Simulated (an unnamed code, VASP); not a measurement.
# SnS2: VASP beside the unnamed code

```
CELL_PARAMETERS angstrom
3.66465 0.00000 0.00000
-1.83232 3.17368 0.00000
0.00000 0.00000 31.91554
ATOMIC_POSITIONS crystal
S 0.00000 0.00000 0.45351
S 0.66667 0.33333 0.54652
Sn 0.33333 0.66667 0.50001
```

Alike in both runs: functional PBE; dispersion D3(BJ); k mesh 9 × 9 × 1; occupations gaussian, width 0.02 eV; no spin polarisation.

The unnamed code relaxed the structure, and its values are those at the end. VASP's run is a single point on that final structure, the one shown.

|  | VASP | unnamed code |
| --- | --- | --- |
| version | VASP 6.6.1 | unnamed code |
| potentials or method | VASP PAW PBE potentials, release 64 (S, Sn_d) | scalar-relativistic, plane waves, PAW |
| plane-wave cutoff (eV) | 520 | 420 |
| valence electrons in the cell | 26 | 26 |

The unnamed code gave:

```
gap on the k mesh at the Fermi level (eV) : 1.64
least direct gap on the mesh (eV)         : 1.88
rms of the force components (eV/Å)        : 0.001
```

Question: What did VASP give for the same quantities?

Answer: gap on the k mesh at the Fermi level (eV): 1.63; least direct gap on the mesh (eV): 1.88; rms of the force components (eV/Å): 0.004.

Caveats: spin-orbit coupling is left out, which moves the levels of the heavy elements.
